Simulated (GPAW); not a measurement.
Runs of GPAW 26.7.0 on InP. The structure is cubic, space group F-43m (No. 216). The conventional cell has a = 5.861 Å, b = 5.861 Å, c = 5.861 Å, α = 90.00°, β = 90.00°, γ = 90.00°. In (site symmetry -43m) is surrounded by 4 P at 2.54 Å. Around P (site symmetry -43m) lie 4 In at 2.54 Å. 

| cell | target pressure | gap on the mesh (eV) | pressure (GPa) |
| --- | --- | --- | --- |
| relaxed to 30 GPa | 30 GPa | 1.11 | 30.0 |
| relaxed to 10 GPa | 10 GPa | 1.17 | 9.9 |
| relaxed to 20 GPa | 20 GPa | (b) | 20.0 |
| relaxed to 5 GPa | 5 GPa | 0.92 | 5.0 |
| relaxed to 2 GPa | 2 GPa | (a) | 2.0 |

Alike in all rows: task relaxation of cell and atoms; level PBEsol; potentials or basis PAW data sets generated in the run's folder for this functional, pw; no spin polarisation; k mesh 8 × 8 × 8; cutoff (eV) 600; smearing fermi-dirac 0.05 eV.

Q: Fill in the values left out.

A: (a) 0.73; (b) 1.25.

Caveats: the real-space grid changes only in steps as the cell moves; spin-orbit coupling is left out, which moves the levels of the heavy elements.

A k mesh can miss the band edges, and the runs leave out spin-orbit coupling on In.

Runs at the PBE level aren't shown here.

Run times: 5 timed runs behind this (PBEsol cell relaxation; inputs of 2 atoms) took 24 to 40 s of wall time each (median 33 s), on one thread of Intel Xeon 6975P-C (Granite Rapids). The hosts were shared, so the times are rough.
